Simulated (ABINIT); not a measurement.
TbN:

```xyz
2
Lattice="0.0000 2.4665 2.4665 2.4665 0.0000 2.4665 2.4665 2.4665 0.0000" Properties=species:S:1:pos:R:3 pbc="T T T"
Tb    0.0000    0.0000    0.0000
N     2.4665    2.4665    2.4665
```

```yaml
Program: ABINIT 10.8.3 (patched build)
Task: relaxation of cell and atoms
Functional: PBEsol
Potentials_or_basis: JTH PAW PBE v2.0
Cutoff: 707 eV
k_mesh: 7 × 7 × 7
Occupations: fermi-dirac, width 0.05 eV
Spin: collinear spin, ferromagnetic start
Starting_moments: "[6.0, 0.0] μB"
```

At the start: pressure -5.2 GPa; volume 15.01 Å³/atom.

How do energy, volume and symmetry change on relaxing?

Over 4 steps the energy falls by 9.4 meV/atom and the volume is 14.45 Å³/atom (-3.7 %); space group Fm-3m (No. 225, to 0.05 Å); moment 0.24 μB per cell.

The path:
| step | energy change (eV) | largest force (eV/Å) | pressure (GPa) | volume (Å³) |
| --- | --- | --- | --- | --- |
| 1 | 0.0000 | 0.0000 | -5.19 | 30.01 |
| 2 | -0.0124 | 0.0000 | -3.12 | 29.54 |
| 3 | -0.0188 | 0.0000 | 0.18 | 28.86 |
| 4 | -0.0188 | 0.0000 | 0.00 | 28.90 |

Final structure:
```yaml
crystal:
  lattice:
    - [0.00000, 2.43558, 2.43558]
    - [2.43558, 0.00000, 2.43558]
    - [2.43558, 2.43558, 0.00000]
  atoms:
    - { symbol: Tb, position: [0.00000, 0.00000, 0.00000] }
    - { symbol: N, position: [0.50000, 0.50000, 0.50000] }
```

Caveat: the magnetic or orbital state may not be the lowest; the PAW data sets were made with another functional, which shifts forces and pressure a little; the moment fell far below its start of 6 μB, so a state of higher moment may lie lower in energy; without U or exact exchange the f levels are misplaced, which can close gaps and shift moments and volumes.

Timing: the PBEsol cell relaxation behind this (2 atoms in its input) took 12 min of wall time on one thread of Intel Xeon Platinum 8375C (Ice Lake). Command: `abinit run.abi > log 2>&1`. The host was shared, so the time is rough.
